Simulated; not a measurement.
The cell comes from COD entry 1510778, which wasn't checked; take it as a given geometry.

An input for NbB₂ and the output that it gave: DFT, PBE, PAW with the program's default frozen-core files, scalar-relativistic.

```yaml
crystal:
  lattice:
    - [3.1100004305, 0.0, 0.0]
    - [-1.5550002153, 2.6933393786, 0.0]
    - [0.0, 0.0, 3.27]
  atoms:
    - { symbol: Nb, position: [0.0, 0.0, 0.0] }
    - { symbol: B, position: [0.3333333333, 0.6666666667, 0.5] }
    - { symbol: B, position: [0.6666666667, 0.3333333333, 0.5] }
kpoints:
  mp_grid: { grid: [13, 13, 11] }
  band_path:
    path:
      - [0.0, 0.0, 0.0]
      - [0.5, 0.0, 0.0]
      - [0.3333333333, 0.3333333333, 0.0]
      - [0.0, 0.0, 0.0]
      - [0.0, 0.0, 0.5]
      - [0.5, 0.0, 0.5]
      - [0.3333333333, 0.3333333333, 0.5]
      - [0.0, 0.0, 0.5]
      - [0.5, 0.0, 0.5]
    npoints: 8
scf:
  occupations: { method: fermi_dirac, width: 0.03 }
hamiltonian:
  xc: pbe
  pseudopotentials: { kind: paw }
output:
  forces: true
  stress: true
  eigenvalues: true
  efg: { contact_densities: true }
  populations: true
  bader: true
  dos: { projected: true, de: 0.2, e_range: [-14, 8] }
```

What the program printed:

```
Nb: output.efg is read without spin–orbit coupling, which moves field gradients at and beside such atoms by some per cent and up to a factor of two; PAW files take it under magnetization.noncollinear and magnetization.spin_orbit
Engine: dft
Pseudopotentials: kind: paw
Pseudopotential: Nb, paw, valence charge 13, recommended cutoff 420 eV (normal)
Pseudopotential: B, paw, valence charge 3, recommended cutoff 420 eV (normal)
Functional definition: PBE
  parameter kappa = 0.804
  parameter beta = 0.06672455060314922
  exchange = pbe_x(kappa = kappa, mu = beta*pi^2/3)
  correlation = pbe_c(beta = beta)
Crystal: 3 atoms, lattice volume = 27.390 Å³
Basis set: ecut = 420 eV, 551 PW (Γ), exchange–correlation on 48×48×48 points (8 copies of the dense FFT grid, shifted against one another)
Bands: 14, of which v1, the nominal top of the filled ones, is band 10 counted from 1 (9 counted from 0)
Symmetry: 24 space group operations
Space group: P6/mmm (ITA 191), of the structure as read, at distance tolerance 3.0e-5 Å
k-points: 126 of 1859
Non-local potential: Nb, projectors of the file, l = 0: 3, l = 1: 2, l = 2: 2, l = 3: 1
Non-local potential: B, projectors of the file, l = 0: 2, l = 1: 2, l = 2: 1
PAW form: soft (Blöchl's): semilocal exchange-correlation on the pseudo side does not see the compensation charge
PAW one-centre angular grid: Nb, 590 points (default); XC on 64 Gauss nodes
PAW one-centre angular grid: B, 110 points (default); XC on 64 Gauss nodes
Initial density: superposition of atomic densities (neutral atoms: chi_scale 0, normalization atom), corrected by the library's trained network
Initial wavefunctions: pseudopotential atomic-orbital guess
Functional: x = pbe(κ = 0.804, μ = 0.2195149727645171), c = pbe(β = 0.06672455060314922)
SCF iter   1: F=—  HF=-4866.296165 eV  |F-HF|=—  |Δ(HF+E_count)|=         —  Δρ=1.65e-3  dr2=8.30e-4  ethr=1.77e-3  ⟨swp⟩=6.0  Hψ=9668  notcnv=0
preconditioner: auto → none  [metal: Δε(μ)=0.015 eV  Ē_g=9.439 eV  σ=0.030 eV  W_gap=0.13  n_scr=8 (ndim 8)  ℏωp=23.5 eV  f_vac=0.000  D(μ)=0.93/eV (n_scr^D=8)  sad-step TF]
SCF iter   2: F=—  HF=-4866.296038 eV  |F-HF|=—  |Δ(HF+E_count)|=   1.27e-4  Δρ=1.12e-3  dr2=4.76e-4  ethr=4.37e-6  ⟨swp⟩=1.5  Hψ=3067  notcnv=0
SCF iter   3: F=—  HF=-4866.295976 eV  |F-HF|=—  |Δ(HF+E_count)|=   6.27e-5  Δρ=3.92e-4  dr2=2.24e-5  ethr=2.51e-6  ⟨swp⟩=2.7  Hψ=2851  notcnv=0
SCF iter   4: F=—  HF=-4866.295969 eV  |F-HF|=—  |Δ(HF+E_count)|=   6.77e-6  Δρ=1.35e-4  dr2=2.12e-6  ethr=1.18e-7  ⟨swp⟩=2.2  Hψ=2795  notcnv=0
SCF iter   5: F=—  HF=-4866.295968 eV  |F-HF|=—  |Δ(HF+E_count)|=   3.54e-7  Δρ=2.62e-5  dr2=1.17e-7  ethr=1.12e-8  ⟨swp⟩=2.9  Hψ=2941  notcnv=0
SCF iter   6: F=-4866.295968 eV  HF=-4866.295968 eV  |F-HF|=1.31e-8  |Δ(HF+E_count)|=   3.68e-8  Δρ=1.11e-5  dr2=1.75e-8  ethr=5.26e-10  ⟨swp⟩=4.7  Hψ=5654  notcnv=0
SCF 1 converged in 6 iterations: F = -4866.295968 eV  dr2 = 1.75e-8
  greatest PAW one-centre occupation: 0.998 electrons in one spin orbital (limit 2), on the Nb atom at site 0 (counted from 0), in its partial waves of l = 0
NSCF: frozen V_eff on 65 k-points
SCF converged after 6 iterations
Free energy (F): -4866.295968 eV
Harris-Foulkes:  -4866.295968 eV  (|F-HF|=1.31e-8)
Internal energy: -4866.293194 eV  (E = F + TS)
E sigma→0 (E₀):  -4866.294581 eV
Entropy (-TS):   -0.002774 eV (-0.925 meV/atom)
Fermi energy:    18.721342 eV
--- Per-component energies (eV) ---
  E_band       = -15.356764
  E_kinetic    = 498.595666
  E_local      = -701.502876  (includes V_loc(G=0)·N_el)
  E_nonlocal   = 140.598278
  E_hartree    = 226.530857
  E_xc         = -243.019251
  E_vxc        = -293.622347  (∫ρ·V_xc dr)
  E_paw        = -3230.387329  (= ΣΔE_a)
  E_vpaw       = -112.484430  (= ΣTr[D̂ρ^β])
  E_aug_tail   = 0.000004  (compensation charges beyond the density's cutoff)
  E_ewald      = -1557.108542
  E_smearing   = -0.002774  (= −TS)
  E_closure    = 0.000000  (closes the sum)
  Σ components = -4866.295968   (vs F -4866.295968, Δ=0.00e0)
--- Forces (eV/Å), atoms counted from 1 ---
  atom   1  Nb     0.00000000     0.00000000     0.00000000
  atom   2  B     -0.00000000     0.00000000     0.00000000
  atom   3  B      0.00000000    -0.00000000     0.00000000
  max |Σ_I F_I| component: 1.30e-16 eV/Å
--- Stress (GPa, compression-positive) ---
        3.038157      -0.000000      -0.000000
       -0.000000       3.038157      -0.000000
       -0.000000      -0.000000       7.799303
  P = ⅓ Tr σ = 4.6252 GPa (46.252 kbar)
--- PAW observables at the nuclei: V_zz in 10²¹ V/m², potentials from the cell's mean, atoms counted from 1 ---
  atom   1  Nb V_zz =    +4.395041   η = 0.0000   by run symmetry: allowed
            electrostatic potential = -6143.993138 V   contact ρ = 540900.237510 e/Å³
  atom   2  B  V_zz =    -0.007184   η = 0.0000   by run symmetry: allowed
            electrostatic potential = -334.853823 V   contact ρ = 485.933975 e/Å³
  atom   3  B  V_zz =    -0.007184   η = 0.0000   by run symmetry: allowed
            electrostatic potential = -334.853823 V   contact ρ = 485.933975 e/Å³
--- Band table (eV; the first three rows and the last of 126) ---
  k-point 0: bands = ["-37.0312", "-13.2091", "-12.7915", "-12.7915", "4.3445", "14.2057", "14.2057", "14.4034", "15.6640", "19.9567", "19.9567", "21.9694", "21.9694", "22.7833"]
  k-point 1: bands = ["-37.0290", "-13.2426", "-12.7888", "-12.7888", "4.4825", "13.8737", "14.3014", "14.3014", "16.1303", "19.4036", "19.4036", "21.6610", "21.6610", "22.7812"]
  k-point 2: bands = ["-37.0232", "-13.3314", "-12.7815", "-12.7815", "4.8763", "12.9093", "14.5869", "14.5869", "16.9574", "18.4701", "18.4701", "20.8614", "20.8614", "22.7753"]
  k-point 125: bands = ["-36.9094", "-13.4114", "-13.2941", "-13.1885", "8.1114", "8.8324", "12.4878", "14.2164", "14.3425", "20.9822", "23.0107", "23.0300", "23.7959", "24.2725"]
--- Löwdin populations: 3 sites ---
  site symbol       q [e]
     0     Nb     12.4000
     1      B      3.2804
     2      B      3.2804
  spilling = 0.002066 (of n_electrons = 19.000000)
--- Bader charges: 3 sites ---
  site symbol  charge [e]  shift [e]
     0     Nb      1.3363     0.0012
     1      B     -0.6682     0.0006
     2      B     -0.6682     0.0006
  estimated error of the sums over rays = 8.0e-4 e
```

Spin polarisation is left out, and whether a magnetic state lies lower isn't shown here.

The run behind this (3 atoms in its input) took 38 s on one thread (processor not recorded). The program was a development build.
